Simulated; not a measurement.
# A series in volume scale on ScAs

All results are calculated. Periodic Kohn-Sham DFT of a crystal at fixed atoms, scaled to volume_scale times the given cell; pressure positive in compression, energy less spherical unpolarised free atoms, largest_vzz the field gradient of largest size among the nuclei.

The cell before it is scaled or strained (space group Fm-3m, No. 225):
```
cell vectors (Å)
   0.0000     2.7435     2.7435
   2.7435     0.0000     2.7435
   2.7435     2.7435     0.0000
atoms (fractions of the cell vectors)
Sc  0.00000  0.00000  0.00000
As  0.50000  0.50000  0.50000
```

Settings of every row: method all-electron PAW; functional LDA; relativity scalar; k mesh 10x10x10; filling fermi-dirac; smearing width 0.03 eV; nucleus gaussian.

Atom start moment: 0 on all atoms.

| row | volume scale | V (Å³/atom) | pressure (GPa) |
| --- | --- | --- | --- |
| 1 | 0.94 | 19.411 | -1.171 |
| 2 | 0.96 | 19.824 | -3.071 |
| 3 | 0.98 | 20.237 | -4.775 |
| 4 | 0.99 | 20.443 | -5.562 |
| 5 | 1 | 20.65 | ? |
| 6 | 1.01 | 20.856 | -7.012 |
| 7 | 1.02 | 21.063 | -7.681 |
| 8 | 1.04 | 21.476 | -8.916 |
| 9 | 1.06 | 21.889 | -10.024 |

Question: what pressure should row 5 give?

Worked fit of pressure. Take u = (V_r/V)^(2/3) − 1 with V_r = 20.65 Å³ an atom, which is twice the finite (Eulerian) strain; such expansions in the strain, on which the Birch-Murnaghan equation of state is built, carry the rest volume and the bulk modulus. The shown rows have u = 0.04211, 0.02759, 0.01356, 0.00674, -0.0066, -0.01311, -0.02581, -0.0381. Least squares give pressure = −6.3073 + 108.739 × u + 303.52 × u² + 256 × u³ GPa; a parabola predicts inner rows, each left out in turn, worse (root mean square 0.0043 against 0.0012 GPa). The rows lie off it by 0.000, 0.000, 0.001, -0.001, 0.000, 0.000, 0.000, 0.000. The withheld row has u = 0, so the fit gives −6.3073 + 108.739 × (0) + 303.52 × (0)² + 256 × (0)³ = -6.307 GPa.

The calculation gave -6.306 GPa. The fit lies 0.001 GPa (0.011 % of the column's range) below it, one unit of the last digit.

Run times: 9 timed runs behind this (inputs of 2 atoms) needed 7 to 14 s of wall time each (median 7.6 s), on one thread of Arm Neoverse V2. Launch command: `dft run input.yaml --threads 1 --pin off --max-ram 3072MiB --backend cpu --events-out ev --progress --plain --runs-dir out`. The hosts were shared, so the times are rough. The program was a development build.
